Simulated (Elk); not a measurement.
## NaCl under changes of volume

One of the cells (21.813 Å³/atom); the others are scaled copies at fixed shape and fractional positions:

```
Cl Na
1.0
     0.00000    2.79406    2.79406
     2.79406    0.00000    2.79406
     2.79406    2.79406    0.00000
Cl Na
1 1
Direct
  0.50000 0.50000 0.50000
  0.00000 0.00000 0.00000
```

The cell is a database's computed one.

| Quantity | Value |
| --- | --- |
| Program | Elk 11.2.3 (patched build) |
| Functional | PBEsol |
| Potentials or basis | APW+lo converged |
| rgkmax | 10 |
| k mesh | 8 × 8 × 8 |
| Occupations | fermi-dirac, width 0.05 eV |
| Spin | no spin polarisation |

| volume (Å³/atom) | energy over the lowest point (meV/atom) | gap on the mesh (eV) |
| --- | --- | --- |
| 20.504 | ? | ? |
| 20.940 | 4.23 | 5.20 |
| 21.376 | 1.30 | 5.12 |
| 21.813 | 0.00 | 5.04 |
| 22.249 | 0.16 | 4.96 |
| 22.685 | 1.63 | 4.89 |
| 23.121 | 4.26 | 4.83 |

**Question.** What does the run at 20.504 Å³/atom give?

**Answer.** Energy over the lowest point 9.00 meV/atom; gap on the mesh 5.29 eV.

Worked out: A Birch-Murnaghan fit of order 3 (a polynomial in V^(-2/3)) to the other rows has its minimum at 21.98 Å³/atom with B0 = V·E''(V) = 26 GPa and B' = 4.6. It gives 8.99 meV/atom at 20.504 Å³/atom, against the run's 9.00. A straight line through the other rows of the gap, of slope -3.78 eV per unit of ln V (its deformation potential), extrapolates to 5.28 eV, against the run's 5.29.

Energies are extrapolated to zero smearing.

Time and hardware: 7 timed runs behind this (PBEsol equation of state; inputs of 2 atoms) took 44 to 52 s of wall time each (median 49 s), on 2 threads of Arm Neoverse V1. Launch command: `OMP_NUM_THREADS=2 elk`. The hosts were shared with other jobs, which can slow a run.
